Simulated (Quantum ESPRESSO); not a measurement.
# CuPd (Skaergaardite) (Pm-3m) in Quantum ESPRESSO: equation of state

How stiff is CuPd (Skaergaardite) in PBEsol, and what volume does it want? The cell is scaled to several volumes.

All numbers are computed with Quantum ESPRESSO 7.5; they aren't measurements. Logs are shortened: lines on timing, memory, paths and dates and some standing lists are left out, and cuts for length are marked.

### Step 1. Starting point

It takes space group Pm-3m (No. 221, cubic). Conventional cell: a = 2.988 Å, b = 2.988 Å, c = 2.988 Å, α = 90.00°, β = 90.00°, γ = 90.00°. Pd (site symmetry m-3m) is surrounded by 8 Cu at 2.59 Å. Cu (site symmetry m-3m) has 8 Pd at 2.59 Å as nearest neighbours.

### Step 2. Single point, PBEsol, 12.54 Å³/atom

pw.in

```
&CONTROL
  calculation = 'scf'
  prefix = 'pwscf'
  outdir = './tmp'
  pseudo_dir = './pseudo'
  tprnfor = .true.
  tstress = .true.
  disk_io = 'nowf'
/
&SYSTEM
  ibrav = 0
  nat = 2
  ntyp = 2
  ecutwfc = 56
  ecutrho = 448
  nbnd = 25
  occupations = 'smearing'
  smearing = 'fd'
  degauss = 0.00367493
/
&ELECTRONS
  conv_thr = 4d-10
  electron_maxstep = 120
  mixing_beta = 0.5
/
ATOMIC_SPECIES
Pd   106.4200 pd_pbesol_v1.4.uspp.F.UPF
Cu    63.5460 cu_pbesol_v1.2.uspp.F.UPF
CELL_PARAMETERS angstrom
   2.9270032928    0.0000000000    0.0000000000
   0.0000000000    2.9270032928    0.0000000000
   0.0000000000    0.0000000000    2.9270032928
ATOMIC_POSITIONS crystal
Pd     0.5000000000    0.5000000000    0.5000000000
Cu     0.0000000000    0.0000000000    0.0000000000
K_POINTS automatic
9 9 9 0 0 0
```

Potentials or basis: GBRV 1.5 PBEsol.

Launch:

```
> OMP_NUM_THREADS=1 mpirun -n 2 pw.x -nk 2 -in pw.in > pw.out
```

pw.out:

```text
This program is part of the open-source Quantum ESPRESSO suite
     for quantum simulation of materials; please cite
[... 6 lines left out ...]
     using ibrav=0 with symmetry is DISCOURAGED, use correct ibrav instead

     K-points division:     npool     =       2
     Subspace diagonalization in iterative solution of the eigenvalue problem:
     a serial algorithm will be used

     G-vector sticks info
     --------------------
     sticks:   dense  smooth     PW     G-vecs:    dense   smooth      PW
     Sum        1093     553    177                27201     9627    1743

     Using Slab Decomposition

     bravais-lattice index     =            0
     lattice parameter (alat)  =       5.5312  a.u.
     unit-cell volume          =     169.2257 (a.u.)^3
     number of atoms/cell      =            2
     number of atomic types    =            2
     number of electrons       =        35.00
     number of Kohn-Sham states=           25
     kinetic-energy cutoff     =      56.0000  Ry
     charge density cutoff     =     448.0000  Ry
     scf convergence threshold =      4.0E-10
     mixing beta               =       0.5000
     number of iterations used =            8  plain     mixing
     Exchange-correlation= SLA  PW   PSX  PSC
                           (   1   4  10   8   0   0   0)

     celldm(1)=   5.531235  celldm(2)=   0.000000  celldm(3)=   0.000000
     celldm(4)=   0.000000  celldm(5)=   0.000000  celldm(6)=   0.000000

     crystal axes: (cart. coord. in units of alat)
               a(1) = (   1.000000   0.000000   0.000000 )
               a(2) = (   0.000000   1.000000   0.000000 )
               a(3) = (   0.000000   0.000000   1.000000 )

     reciprocal axes: (cart. coord. in units 2 pi/alat)
               b(1) = (  1.000000  0.000000  0.000000 )
               b(2) = (  0.000000  1.000000  0.000000 )
               b(3) = (  0.000000  0.000000  1.000000 )

     PseudoPot. # 1 for Pd read from file:
     pd_pbesol_v1.4.uspp.F.UPF
     Pseudo is Ultrasoft + core correction, Zval = 16.0
     Generated by new atomic code, or converted to UPF format
     Using radial grid of  887 points,  6 beta functions with:
                l(1) =   0
                l(2) =   0
                l(3) =   1
                l(4) =   1
                l(5) =   2
                l(6) =   2
     Q(r) pseudized with  8 coefficients,  rinner =    1.130   1.130   1.130
                                                       1.130   1.130

     PseudoPot. # 2 for Cu read from file:
     cu_pbesol_v1.2.uspp.F.UPF
     Pseudo is Ultrasoft + core correction, Zval = 19.0
     Generated by new atomic code, or converted to UPF format
     Using radial grid of  867 points,  6 beta functions with:
                l(1) =   0
                l(2) =   0
                l(3) =   1
                l(4) =   1
                l(5) =   2
                l(6) =   2
     Q(r) pseudized with  8 coefficients,  rinner =    1.150   1.150   1.150
                                                       1.150   1.150

     atomic species   valence    mass     pseudopotential
     Pd               16.00   106.42000     Pd( 1.00)
     Cu               19.00    63.54600     Cu( 1.00)

     48 Sym. Ops., with inversion, found

   Cartesian axes

     site n.     atom                  positions (alat units)
         1        Pd     tau(   1) = (   0.5000000   0.5000000   0.5000000  )
         2        Cu     tau(   2) = (   0.0000000   0.0000000   0.0000000  )

     number of k points=    35  Fermi-Dirac smearing, width (Ry)=  0.0037
                       cart. coord. in units 2pi/alat
        k(    1) = (   0.0000000   0.0000000   0.0000000), wk =   0.0027435
        k(    2) = (   0.0000000   0.0000000   0.1111111), wk =   0.0164609
        k(    3) = (   0.0000000   0.0000000   0.2222222), wk =   0.0164609
        k(    4) = (   0.0000000   0.0000000   0.3333333), wk =   0.0164609
        k(    5) = (   0.0000000   0.0000000   0.4444444), wk =   0.0164609
        k(    6) = (   0.0000000   0.1111111   0.1111111), wk =   0.0329218
[... 27 lines left out ...]
        k(   34) = (   0.3333333   0.4444444   0.4444444), wk =   0.0658436
        k(   35) = (   0.4444444   0.4444444   0.4444444), wk =   0.0219479

     Dense  grid:    27201 G-vectors     FFT dimensions: (  40,  40,  40)

     Smooth grid:     9627 G-vectors     FFT dimensions: (  27,  27,  27)

     Initial potential from superposition of free atoms

     starting charge      33.5000, renormalised to      35.0000

     negative rho (up, down):  7.519E-02 0.000E+00
     Starting wfcs are   25 randomized atomic wfcs

     Self-consistent Calculation

     iteration #  1     ecut=    56.00 Ry     beta= 0.50
     Davidson diagonalization with overlap
     ethr =  1.00E-02,  avg # of iterations =  4.6

     negative rho (up, down):  7.382E-02 0.000E+00

     total energy              =    -600.50435958 Ry
     estimated scf accuracy    <       4.25059590 Ry

     iteration #  2     ecut=    56.00 Ry     beta= 0.50
     Davidson diagonalization with overlap
     ethr =  1.00E-02,  avg # of iterations =  2.0

     negative rho (up, down):  7.529E-02 0.000E+00

     total energy              =    -601.83742637 Ry
     estimated scf accuracy    <       1.91853447 Ry

     iteration #  3     ecut=    56.00 Ry     beta= 0.50
     Davidson diagonalization with overlap
     ethr =  5.48E-03,  avg # of iterations =  2.1

     negative rho (up, down):  7.523E-02 0.000E+00

     total energy              =    -602.12554170 Ry
     estimated scf accuracy    <       0.26230382 Ry

     iteration #  4     ecut=    56.00 Ry     beta= 0.50
     Davidson diagonalization with overlap
     ethr =  7.49E-04,  avg # of iterations =  1.5

     negative rho (up, down):  7.542E-02 0.000E+00

     total energy              =    -602.16586577 Ry
     estimated scf accuracy    <       0.02248921 Ry

     iteration #  5     ecut=    56.00 Ry     beta= 0.50
     Davidson diagonalization with overlap
     ethr =  6.43E-05,  avg # of iterations =  2.2

     negative rho (up, down):  7.561E-02 0.000E+00

     total energy              =    -602.16868324 Ry
     estimated scf accuracy    <       0.00051085 Ry
[... 19 lines left out ...]
     iteration #  8     ecut=    56.00 Ry     beta= 0.50
     Davidson diagonalization with overlap
     ethr =  1.20E-08,  avg # of iterations =  2.0

     negative rho (up, down):  7.565E-02 0.000E+00

     total energy              =    -602.16876417 Ry
     estimated scf accuracy    <       0.00000039 Ry

     iteration #  9     ecut=    56.00 Ry     beta= 0.50
     Davidson diagonalization with overlap
     ethr =  1.10E-09,  avg # of iterations =  1.5

     negative rho (up, down):  7.566E-02 0.000E+00

     total energy              =    -602.16876421 Ry
     estimated scf accuracy    <       0.00000002 Ry

     iteration # 10     ecut=    56.00 Ry     beta= 0.50
     Davidson diagonalization with overlap
     ethr =  4.54E-11,  avg # of iterations =  2.1

     negative rho (up, down):  7.566E-02 0.000E+00

     total energy              =    -602.16876421 Ry
     estimated scf accuracy    <          1.7E-09 Ry

     iteration # 11     ecut=    56.00 Ry     beta= 0.50
     Davidson diagonalization with overlap
     ethr =  4.87E-12,  avg # of iterations =  2.0

     negative rho (up, down):  7.566E-02 0.000E+00

     End of self-consistent calculation

          k = 0.0000 0.0000 0.0000 (  1213 PWs)   bands (ev):

   -93.1413 -50.6872 -50.6872 -50.6872 -31.2589 -31.2589 -31.2589  10.0393
    13.3875  13.3875  15.7188  15.7188  15.7188  17.1757  17.1757  18.2570
    18.2570  18.2570  27.5628  27.5628  27.5628  34.9953  34.9953  36.3826
    41.3087

          k = 0.0000 0.0000 0.1111 (  1205 PWs)   bands (ev):

   -93.1413 -50.6885 -50.6871 -50.6871 -31.2728 -31.2579 -31.2579  10.2893
    13.4900  13.5180  15.7160  15.7160  15.7871  17.0668  17.2189  18.0159
    18.0159  18.1810  26.2003  28.0845  28.0845  34.8166  35.4344  37.6436
    40.8600

          k = 0.0000 0.0000 0.2222 (  1217 PWs)   bands (ev):

   -93.1411 -50.6917 -50.6868 -50.6868 -31.3080 -31.2553 -31.2553  11.0040
    13.7851  13.8458  15.7244  15.7244  15.9833  16.7540  17.3378  17.4535
    17.4535  17.9649  23.6963  29.4787  29.4787  34.3636  35.4901  40.1373
    40.7821

          k = 0.0000 0.0000 0.3333 (  1201 PWs)   bands (ev):

   -93.1409 -50.6953 -50.6864 -50.6864 -31.3478 -31.2525 -31.2525  12.0619
    14.1655  14.2304  15.7871  15.7871  16.2781  16.2865  16.8415  16.8415
    17.5059  17.6474  21.3452  31.4452  31.4452  33.8610  35.5061  38.7993
    38.7993

          k = 0.0000 0.0000 0.4444 (  1194 PWs)   bands (ev):

   -93.1408 -50.6977 -50.6862 -50.6862 -31.3737 -31.2506 -31.2506  13.1563
    14.1475  14.7031  15.7979  15.9432  15.9432  16.3603  16.3603  16.5896
    17.3210  17.6830  19.7830  33.5456  33.7625  33.7625  35.6843  36.2807
    36.2807

          k = 0.0000 0.1111 0.1111 (  1215 PWs)   bands (ev):

   -93.1412 -50.6884 -50.6883 -50.6870 -31.2724 -31.2711 -31.2569  10.5327
    13.5942  13.6418  15.5876  15.7005  15.9792  17.0583  17.1881  17.6526
    17.7796  18.2720  26.4711  26.8529  28.5597  34.9280  36.3261  38.2546
    40.1331

          k = 0.0000 0.1111 0.2222 (  1210 PWs)   bands (ev):

   -93.1410 -50.6916 -50.6881 -50.6867 -31.3067 -31.2690 -31.2543  11.2235
    13.8536  13.9831  15.4976  15.6768  16.2657  16.8352  17.0611  17.2465
    17.3010  18.1797  24.0535  27.9067  29.8546  34.5813  36.8554  38.5063
    40.3178
[... 164 lines left out ...]
   -93.1399 -50.6968 -50.6968 -50.6899 -31.3561 -31.3559 -31.2879  13.2406
    14.3973  14.4774  14.5114  16.2656  16.2664  17.0333  17.1000  17.4633
    18.0641  21.4374  22.3393  25.5846  26.6140  30.6270  33.0095  33.0452
    36.2204

          k = 0.3333 0.3333 0.3333 (  1205 PWs)   bands (ev):

   -93.1400 -50.6942 -50.6941 -50.6941 -31.3309 -31.3301 -31.3301  13.7404
    14.4444  14.4444  15.0931  15.3582  15.3582  17.1157  17.1157  17.6256
    17.6256  20.3177  25.5550  25.5550  26.4544  31.3782  31.7657  31.7657
    37.5957

          k = 0.3333 0.3333 0.4444 (  1187 PWs)   bands (ev):

   -93.1399 -50.6966 -50.6940 -50.6938 -31.3551 -31.3281 -31.3280  13.6855
    14.2934  14.4269  15.2762  15.2811  15.7261  17.0546  17.0967  17.5894
    17.9372  21.6620  23.4581  26.7271  27.4852  29.5808  29.7688  32.6495
    35.6487

          k = 0.3333 0.4444 0.4444 (  1192 PWs)   bands (ev):

   -93.1397 -50.6964 -50.6964 -50.6937 -31.3528 -31.3527 -31.3259  13.6958
    14.2656  14.2770  15.0922  15.7261  15.7560  17.0603  17.0606  17.7744
    18.0736  23.0135  24.2409  25.5362  26.8810  28.8410  30.7427  30.8991
    33.4913

          k = 0.4444 0.4444 0.4444 (  1178 PWs)   bands (ev):

   -93.1396 -50.6961 -50.6961 -50.6961 -31.3506 -31.3506 -31.3506  13.9895
    14.1278  14.1278  15.5086  15.5086  15.5201  17.0554  17.0554  18.0861
    18.0861  24.5109  25.5161  26.2080  26.2080  28.7747  28.7747  29.2067
    31.3050

     the Fermi energy is    18.3635 ev

!    total energy              =    -602.16876421 Ry
     estimated scf accuracy    <          4.4E-11 Ry
     smearing contrib. (-TS)   =      -0.00099494 Ry
     internal energy E=F+TS    =    -602.16776927 Ry

     The total energy is F=E-TS. E is the sum of the following terms:
     one-electron contribution =    -309.95173199 Ry
     hartree contribution      =     182.08548026 Ry
     xc contribution           =     -69.65594004 Ry
     ewald contribution        =    -404.64557749 Ry

     convergence has been achieved in  11 iterations

     negative rho (up, down):  7.566E-02 0.000E+00

     Forces acting on atoms (cartesian axes, Ry/au):

     atom    1 type  1   force =     0.00000000    0.00000000    0.00000000
     atom    2 type  2   force =     0.00000000    0.00000000    0.00000000

     Total force =     0.000000     Total SCF correction =     0.000000

     Computing stress (Cartesian axis) and pressure

     negative rho (up, down):  7.566E-02 0.000E+00
          total   stress  (Ry/bohr**3)                   (kbar)     P=       77.17
   0.00052457   0.00000000   0.00000000           77.17        0.00        0.00
   0.00000000   0.00052457   0.00000000            0.00       77.17        0.00
   0.00000000   0.00000000   0.00052457            0.00        0.00       77.17

=------------------------------------------------------------------------------=
   JOB DONE.
=------------------------------------------------------------------------------=
```

Wall time 12 s (2 MPI ranks of Arm Neoverse V2, shared host); peak memory 0.2 GiB.

What came out:

- Free energy: -8192.9234 eV
- Pressure: 7.7 GPa
- Band gap on the k mesh: none (metal or under the smearing width)

(Part 1 of 2 ends here.)
